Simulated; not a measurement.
The system is SmMn2Ge2.

```xyz
5
Lattice="-2.0670 2.0670 5.5407 2.0670 -2.0670 5.5407 2.0670 2.0670 -5.5407" Properties=species:S:1:pos:R:3 pbc="T T T"
Sm    0.0000    0.0000    0.0000
Ge    0.0000    0.0000    4.2827
Ge    0.0000    0.0000    6.7987
Mn    2.0670    0.0000    2.7703
Mn    0.0000    2.0670    2.7703
```

The cell is a database's computed one.

Alike in all runs: program unnamed; functional PBEsol; potentials or basis built-in PAW; cutoff 420 eV (not typed: the program's choice for these potentials); k mesh 9 × 9 × 9; occupations fermi-dirac, width 0.05 eV.

The same cell was started in several ways:

```tsv
start	free energy over the lowest (meV/atom)	net moment (μB)	site or absolute moments (μB)	gap
collinear spin, ferromagnetic start of up to 5 μB	47.8	0.80	Sm +5.62; Ge +0.08; Mn -2.58	none (metal or under the smearing width)
collinear spin, ferrimagnetic start of up to 5 μB	0.0	5.74	Sm +5.58; Ge -0.01; Mn -3.18, +3.14	none (metal or under the smearing width)
collinear spin, ferromagnetic start of up to 6.5 μB	47.8	0.80	Sm +5.62; Ge +0.08; Mn -2.58	none (metal or under the smearing width)
no spin polarisation	1186.8	-	-	none (metal or under the smearing width)
collinear spin, antiferromagnetic start of up to 5 μB	0.0	5.74	Sm +5.58; Ge -0.01; Mn -3.18, +3.14	none (metal or under the smearing width)
collinear spin, random start of up to 3.26 μB	47.8	-0.80	Sm -5.62; Ge -0.08; Mn +2.58	none (metal or under the smearing width)
```

The spin-polarised runs without a constraint all converged, yet they end up to 48 meV/atom apart: a converged run can sit in a state that isn't the lowest. Allowing spin polarisation gains 1187 meV/atom. A still lower state may exist.

Caveats: without U or exact exchange the f levels are misplaced, which can close gaps and shift moments and volumes; the magnetic or orbital state may not be the lowest (some runs); spin-orbit coupling is left out, which moves the levels of the heavy elements (some runs); the starting moments weren't kept (some runs); forces of over 1 eV/Å show positions far from the minimum, so gaps and moduli don't describe the material at rest (some runs).

Time and hardware: 6 timed runs behind this (PBEsol single point; inputs of 5 atoms) took 21 s to 5.7 min of wall time each (median 2.1 min), on 1 to 2 threads of Intel Xeon 6975P-C (Granite Rapids) or Intel Xeon at 2.3 GHz. Launch command of the longest: `dft run input.yaml --threads 1 --pin off --max-ram 3584MiB --backend cpu --events-out ev --progress --plain --runs-dir out`. The hosts were shared, so the times are rough. The program was a development build.
